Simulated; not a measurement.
YN:

```xyz
2
Lattice="0.0000 2.6480 2.6480 2.6480 0.0000 2.6480 2.6480 2.6480 0.0000" Properties=species:S:1:pos:R:3 pbc="T T T"
Y     0.0000    0.0000    0.0000
N     1.3240    1.3240    1.3240
```

The cell comes from a database or a generator and needn't be the stable form of this composition.

Base run:

```yaml
Program: an electronic-structure code
Functional: LDA
Potentials_or_basis: built-in PAW
Cutoff: "420 eV (not typed: the program's choice for these potentials)"
k_mesh: 9 × 9 × 9
Occupations: fermi-dirac, width 0.05 eV
Spin: no spin polarisation
```

Its results: band gap on the k mesh 2.01 eV, indirect (least direct gap 2.22 eV); pressure -7.1 GPa.

Task: The run is repeated on the same cell with these changes: functional from LDA to RPBE. What comes out?

Result: Band gap on the k mesh 2.20 eV, indirect (least direct gap 2.41 eV); pressure 1.3 GPa.

RPBE binds less tightly than LDA, so the same cell stands under more pressure.

Caveats: the k mesh misses the band edges, so the gap on the mesh is wider than the one along the path; the PAW data sets come from PBE, with cores solved anew for the run's functional, which leaves a small shift of forces and pressure.

Wall time of the runs with 2 atoms in the input: RPBE band structure, 2.8 s; LDA band structure, 3.6 s. They ran on 2 threads of Arm Neoverse V1. The times give a sense of scale, and aren't a controlled comparison. The hosts were shared, and the program was a development build.
